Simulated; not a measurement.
# HBr (Cmc2_1), clamped-ion strain scan

Theory: DFT PBE+D3(BJ), scalar-relativistic, plane waves, PAW. Settings: plane waves to 420 eV, k-mesh 6×6×4 (Γ-centred), Gaussian smearing 0.05 eV. No spin polarisation. Energies are free energies at this smearing, counted from the undisturbed cell; pressure is positive in compression.

Zero of the scan (as given, not relaxed at this level; it stands at 2.6 GPa, and it needn't be the usual structure):

```xyz
4
Lattice="3.0600 -2.7200 0.0000 3.0600 2.7200 0.0000 0.0000 0.0000 5.6140" Properties=species:S:1:pos:R:3 pbc="T T T"
H     3.0600   -2.3120    4.6091
H     3.0600    2.3120    1.8021
Br    3.0600   -1.3600    0.0000
Br    3.0600    1.3600    2.8070
```

The cell is strained by ε times the Voigt pattern (0, 0, 0, 0, 1, 0) (xx, yy, zz, yz, xz, xy; engineering shear) with fractional coordinates fixed.

```csv
ε,ΔE (meV/atom),"stress summed along the pattern (GPa, tension positive)",pressure (GPa),gap on the mesh (eV)
-0.0200,0.1,-0.0299,2.6,4.77
-0.0100,0.0,-0.0148,2.6,4.77
0.0000,0.0,0.0000,2.6,4.77
0.0025,0.0,0.0037,2.6,4.77
0.0050,0.0,0.0074,2.6,4.77
0.0075,0.0,0.0111,2.6,4.77
0.0125,0.0,0.0186,2.6,4.77
0.0150,0.0,0.0223,2.6,4.77
0.0175,0.1,0.0261,2.6,4.77
```

By symmetry 0.0200 repeats -0.0200, -0.0150 repeats 0.0150, 0.0100 repeats -0.0100, -0.0050 repeats 0.0050 in energy, with the opposite slope along the path.

Timing: 9 of the runs behind this (PBE+D3(BJ) single point; inputs of 4 atoms) needed 1.2 to 1.4 s of wall time each (median 1.4 s), on one thread (processor not recorded). The program was a development build.
